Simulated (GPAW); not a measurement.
# PtS (P4_2/mmc) in GPAW: single point with LDA+U

Aim: the single point of PtS with LDA+U.

Everything below comes from runs of GPAW 26.7.0. Logs are shortened: lines on timing, memory, paths and dates and some standing lists are left out, and cuts for length are marked. The log counts tension as positive stress, the text compression.

**1. The crystal as given**

It takes space group P4_2/mmc (No. 131, tetragonal). Conventional cell: a = 3.494 Å, b = 3.494 Å, c = 6.116 Å, α = 90.00°, β = 90.00°, γ = 90.00°. Around Pt (site symmetry mmm) lie 4 S at 2.32 Å. Around S (site symmetry -4m2) lie 4 Pt at 2.32 Å.

The cell comes from a database or a generator and needn't be the stable form of this composition.

**2. Single point, LDA+U**

run.py reads:

```python
from ase.dft.bandgap import bandgap
from ase.io import write
from ase.spacegroup import crystal
from ase.units import GPa
from gpaw import GPAW, PW

# Pt 2c
# S 2e
atoms = crystal(['Pt', 'S'],
                basis=[[0.0, 0.5, 0.0],
                       [0.0, 0.0, 0.25]],
                spacegroup=131, setting=1,  # P4_2/mmc
                cellpar=[3.49446173, 3.49446173, 6.11629389, 90.0, 90.0, 90.0],
                primitive_cell=True)

calc = GPAW(mode=PW(400),
            xc='LDA',
            kpts={'size': (6, 6, 4), 'gamma': True},
            occupations={'name': 'fermi-dirac', 'width': 0.05},
            setups={'Pt': ':d,3.5'},
            nbands=39,
            maxiter=120,
            txt='gpaw.txt')
atoms.calc = calc
energy = atoms.get_potential_energy()
forces = atoms.get_forces()
stress = atoms.get_stress()
calc.write('gs.gpw')
write('result.traj', atoms)
print(f'Energy: {energy:.6f} eV')
print('Forces (eV/A):')
print(forces.round(4))
print('Stress (GPa):', (stress / GPa).round(3))
print('Fermi level:', round(calc.get_fermi_level(), 4), 'eV')
print(f'Gap: {bandgap(calc)[0]:.4f} eV, direct: {bandgap(calc, direct=True)[0]:.4f} eV')
```

Potentials or basis: the program's PAW data sets (release 1.2.1) made for this functional, pw.

The run is started by

```console
$ OMP_NUM_THREADS=1 python run.py
```

gpaw.txt:

```text
__  _  _
 | _ |_)|_||  |
 |__||  | ||/\| - 26.7.0

Input parameters:
  mode=PW(ecut=400.0),
  kpts=MonkhorstPack(size=(6, 6, 4), gamma=True),
  maxiter=120,
  nbands=39,
  occupations=Occupations(name='fermi-dirac', width=0.05),
  setups={'Pt': ':d,3.5'},
  xc=XC(name='LDA')

Diagonalizing LCAO Hamiltonian
Converting LCAO to pw mode
   .--------.
  /|        |
 * |        |
 | |        |
 S |        |
 | |        |
 | | Pt     |
 | |        |
 S .--------.
 |Pt       /
 *--------*

Atoms  # Å, Bohr magnetons
|   | symbol |        x |        y |        z |    initial magnetic moments |
|---|--------|----------|----------|----------|-----------------------------|
| 0 |     Pt | 0.000000 | 1.747231 | 0.000000 | ( 0.0000,  0.0000,  0.0000) |
| 1 |     Pt | 1.747231 | 0.000000 | 3.058147 | ( 0.0000,  0.0000,  0.0000) |
| 2 |      S | 0.000000 | 0.000000 | 1.529073 | ( 0.0000,  0.0000,  0.0000) |
| 3 |      S | 0.000000 | 0.000000 | 4.587220 | ( 0.0000,  0.0000,  0.0000) |

Unit cell  # Å
| periodic |        x |        y |        z |  lengths |    angles |
|----------|----------|----------|----------|----------|-----------|
|      yes | 3.494462 | 0.000000 | 0.000000 | 3.494462 | 90.000000 |
|      yes | 0.000000 | 3.494462 | 0.000000 | 3.494462 | 90.000000 |
|      yes | 0.000000 | 0.000000 | 6.116294 | 6.116294 | 90.000000 |

Number of symmetries: 8
Symmetry operations  # r_c * U_cc + t_c -> r_c
|   | kind |            matrix            |
|---|------|------------------------------|
| 0 |  E   |  1, 0, 0,  0, 1, 0,  0, 0, 1 |
| 1 |  σ   |  1, 0, 0,  0, 1, 0,  0, 0,-1 |
| 2 |  σ   |  1, 0, 0,  0,-1, 0,  0, 0, 1 |
| 3 |  C2  |  1, 0, 0,  0,-1, 0,  0, 0,-1 |
| 4 |  σ   | -1, 0, 0,  0, 1, 0,  0, 0, 1 |
| 5 |  C2  | -1, 0, 0,  0, 1, 0,  0, 0,-1 |
| 6 |  C2  | -1, 0, 0,  0,-1, 0,  0, 0, 1 |
| 7 |  i   | -1, 0, 0,  0,-1, 0,  0, 0,-1 |

BZ-sampling:
  Number of BZ points: 144
  Number of IBZ points: 48

  Monkhorst-Pack size: [6, 6, 4]
  Monkhorst-Pack shift: [0.08333333333333333, 0.08333333333333333, 0.125]

K-points  # in reciprocal-cell coordinates
|     |                                coordinates |     weight |
|-----|--------------------------------------------|------------|
|   0 | (  0.00000000,   0.00000000,   0.00000000) | 0.00694444 |
|   1 | (  0.00000000,   0.00000000,   0.25000000) | 0.01388889 |
|   2 | (  0.00000000,   0.00000000,   0.50000000) | 0.00694444 |
|   3 | (  0.00000000,   0.16666667,   0.00000000) | 0.01388889 |
|   4 | (  0.00000000,   0.16666667,   0.25000000) | 0.02777778 |
|   5 | (  0.00000000,   0.16666667,   0.50000000) | 0.01388889 |
|   6 | (  0.00000000,   0.33333333,   0.00000000) | 0.01388889 |
|   7 | (  0.00000000,   0.33333333,   0.25000000) | 0.02777778 |
|   8 | (  0.00000000,   0.33333333,   0.50000000) | 0.01388889 |
|   9 | (  0.00000000,   0.50000000,   0.00000000) | 0.00694444 |
| ... |                                            |            |
|  47 | (  0.50000000,   0.50000000,   0.50000000) | 0.00694444 |

Plane wave coefficients: 1376
Cutoff: 400.0 eV

Spin-components: 1 (collinear spins)
Bands:           39
Projectors:      22
Spin-degeneracy: 2
Datatype:        complex128

Parallelization:
  kpt:    1
  domain: 1
  band:   1

Density:
  Valence electrons: 44.0
  Components: 1
  Grid points: [18 18 30]
  Charge: 0.0  # |e|

Potential:
  Grid points: [18 18 30]

species:
  Pt:
    name:    Platinum
    Z:       78.0
    valence: 16
    core:    62
    charge:  0.0  # [|e|]
    Hubbard: {U: 3.5,  # eV
              l: 2,
              scale: True}
    compensation charges:
      type: gauss
      rc: 0.41  # [Å]
      lmax: 2
    cutoffs:
      filter: 2.26  # [Å]
      core: 2.26  # [Å]
    projectors
    | kind |    occ | energy [eV] | rcut [Å] |
    |------|--------|-------------|----------|
    |   6s |  1.000 |      -5.930 |    1.307 |
    |   5p |  6.000 |     -56.318 |    1.371 |
    |   6p |  0.000 |      -0.962 |    1.371 |
    |   5d |  9.000 |      -6.387 |    1.307 |
    |    s |        |      21.281 |    1.307 |
    |    d |        |      20.825 |    1.307 |

    Using partial waves for Pt as LCAO basis

  S:
    name:    Sulfur
    Z:       16.0
    valence: 6
    core:    10
    charge:  0.0  # [|e|]
    compensation charges:
      type: gauss
      rc: 0.24  # [Å]
      lmax: 2
    cutoffs:
      filter: 1.77  # [Å]
      core: 1.66  # [Å]
    projectors
    | kind |    occ | energy [eV] | rcut [Å] |
    |------|--------|-------------|----------|
    |   3s |  2.000 |     -17.278 |    0.974 |
    |   3p |  4.000 |      -7.106 |    0.979 |
    |    s |        |       9.933 |    0.974 |
    |    p |        |      20.105 |    0.979 |
    |    d |        |       0.000 |    0.900 |

    Using partial waves for S as LCAO basis

Reference energy: -1021842.665624  # eV

eigensolver:
  PPCG
  Converge bands: occupied
  niter=2

density mixing:
  MSR1-Mixer
  Pratt-step length: 0.05
  Maximum mixing coefficient: 0.75
  Old densities: 10
  SVD Regularization: 0.005
  Good broyden scale: 1.0
  Trust region scale: 1.0
  Backstep threshold: 4.0
  History deletion threshold: 6.0
  Fourier metric: weight=20.0, sigma=0.015

occupation numbers:
  Fermi-Dirac:
    width: 0.0500  # eV

poisson solver:
  ecut: 3200.0  # eV

xc functional:
  name: None

convergence criteria:
- Maximum [total energy] change in last 3 cyles: 0.0005 eV / valence electron
- Maximum integral of absolute [dens]ity change: 0.0001 electrons / valence electron
- Maximum integral of absolute [eigenst]ate change: 4e-08 eV^2 / valence electron
maximum number of iterations: 120

SCF iterations
|iter     | |      energy | eigst |  dens |
|---------|-|-------------|-------|-------|
|iter:   1| |  -24.105416 | +0.43 |       |
|iter:   2| |  -24.378742 | -1.26 | -1.30 |
|iter:   3| |-2023390.962118 | +6.17 | -1.30 |
|iter:   4| |   -0.663105 | +2.50 | +1.83 |
|iter:   5| |  -23.946610 | +0.72 | -0.88 |
|iter:   6| |  -24.486981 | -0.99 | -1.79 |
|iter:   7| |  -24.479678 | -2.63 | -1.97 |
|iter:   8| |  -24.480835c| -3.87 | -2.50 |
|iter:   9| |  -24.481021c| -5.02 | -2.94 |
|iter:  10| |  -24.481047c| -5.65 | -3.13 |
|iter:  11| |  -24.481049c| -6.54 | -3.63 |
|iter:  12| |  -24.481051c| -7.43c| -4.04c|

Converged in 12 steps
Energy contributions relative to reference atoms: (reference = -1021842.665624)

Energy contributions:
  Kinetic:          26.835927
  Coulomb:         -25.360622
  Zero:             -1.731278
  External:          0.000000
  Xc:              -24.225077
  Entropy:          -0.000000
  Spinorbit:         0.000000
  ----------------------------
  Free energy:     -24.481051
  Extrapolated:    -24.481051

dipole moment: (-34.181993, -34.182002, -20.769048)  # |e|*Ang

Fermi level: 6.931
Eigenvalues  # (at kpt = [0.000, 0.000, 0.000])
| band index |      eig [eV] | occ [0-2] |
|------------|---------------|-----------|
|          0 |       -44.999 |     2.000 |
|        ... |               |           |
|         14 |         3.753 |     2.000 |
|         15 |         3.820 |     2.000 |
|         16 |         3.820 |     2.000 |
|         17 |         4.018 |     2.000 |
|         18 |         4.319 |     2.000 |
|         19 |         4.319 |     2.000 |
|         20 |         4.437 |     2.000 |
|         21 |         5.567 |     2.000 |
|         22 |        10.295 |     0.000 |
|         23 |        10.295 |     0.000 |
|         24 |        10.311 |     0.000 |
|         25 |        12.092 |     0.000 |
|         26 |        13.869 |     0.000 |
|         27 |        13.956 |     0.000 |
|         28 |        14.632 |     0.000 |
|         29 |        14.632 |     0.000 |
|        ... |               |           |
|         38 |        24.078 |     0.000 |

Gap: 1.239 eV
Transition (v -> c):
  (s=0, k=45, n=21, [0.50, 0.50, 0.00]) -> (s=0, k=45, n=22, [0.50, 0.50, 0.00])
No difference between direct/indirect transitions

Forces  # eV/Ang
|       x |       y |        z |
|---------|---------|----------|
| 0.00000 | 0.00000 |  0.00000 |  # Pt   0
| 0.00000 | 0.00000 |  0.00000 |  # Pt   1
| 0.00000 | 0.00000 |  0.00143 |  # S    2
| 0.00000 | 0.00000 | -0.00143 |  # S    3

Stress tensor  # eV/Ang^3
|        x |        y |        z |
|----------|----------|----------|
| 0.042146 | 0.000000 | 0.000000 |
| 0.000000 | 0.042129 | 0.000000 |
| 0.000000 | 0.000000 | 0.054461 |

# Writing to gs.gpw (mode='')
```

Wall time 46 s (1 thread of AMD EPYC 7B13 (Zen 3), shared host); peak memory 0.2 GiB.

These settings aren't checked as converged: the numbers below hold their error.

What came out:

```yaml
Free_energy: -24.4811 eV
Pressure: -7.4 GPa
Band_gap_on_the_k_mesh: 1.24 eV, direct
```

Caveat: the cutoff is short for stress and forces, so pressures can be off by a GPa or more; spin-orbit coupling is left out, which moves the levels of the heavy elements.
